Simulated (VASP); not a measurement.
TiSeS under changes of volume

One of the cells (22.149 Å³/atom); the others are scaled copies at fixed shape and fractional positions:

```
Se Ti S
1.0
     3.51137    0.00000    0.00000
    -1.75568    3.04094    0.00000
     0.00000    0.00000    6.22283
Se Ti S
1 1 1
Direct
  0.66667 0.33333 0.24321
  0.33333 0.66667 0.98598
  0.00000 0.00000 0.77081
```

The cell comes from a database or a generator and needn't be the stable form of this composition.

```yaml
Program: VASP 6.6.1
Functional: PBEsol
Potentials_or_basis: VASP PAW PBE potentials, release 64 (Se, Ti_sv, S)
Cutoff: 520 eV
k_mesh: 9 × 9 × 5
Occupations: fermi-dirac, width 0.05 eV
Spin: no spin polarisation
```

```tsv
volume (Å³/atom)	energy over the lowest point (meV/atom)	pressure (GPa)	largest force (eV/Å)
20.412	?	?	?
20.846	0.00	0.8	0.518
21.280	0.24	-1.0	0.278
22.149	14.44	-4.2	0.308
22.583	27.51	-5.5	0.499
23.017	44.02	-6.7	0.677
```

**Question.** What does the run at 20.412 Å³/atom give?

**Answer.** Energy over the lowest point 5.02 meV/atom; pressure 2.9 GPa; largest force 0.775 eV/Å.

Worked out: A Birch-Murnaghan fit of order 3 (a polynomial in V^(-2/3)) to the other rows has its minimum at 21.04 Å³/atom with B0 = V·E''(V) = 90 GPa and B' = 4.1 at fixed shape and positions, which overstates the stiffness. It gives 5.01 meV/atom at 20.412 Å³/atom, against the run's 5.02, and -dE/dV = 2.9 GPa, against 2.9.

Energies are extrapolated to zero smearing.

Caveats: the PAW data sets were made with another functional, which shifts forces and pressure a little; this functional lacks dispersion, which binds the layers, so the pressure and a relaxed spacing across them are unreliable.

Run times: 5 timed runs behind this (PBEsol equation of state; inputs of 3 atoms) needed 41 to 42 s of wall time each (median 41 s), on one MPI rank of Intel Xeon Platinum 8488C (Sapphire Rapids). Launch command: `mpirun -np 1 vasp_std > vasp.out`. The hosts were shared with other jobs.
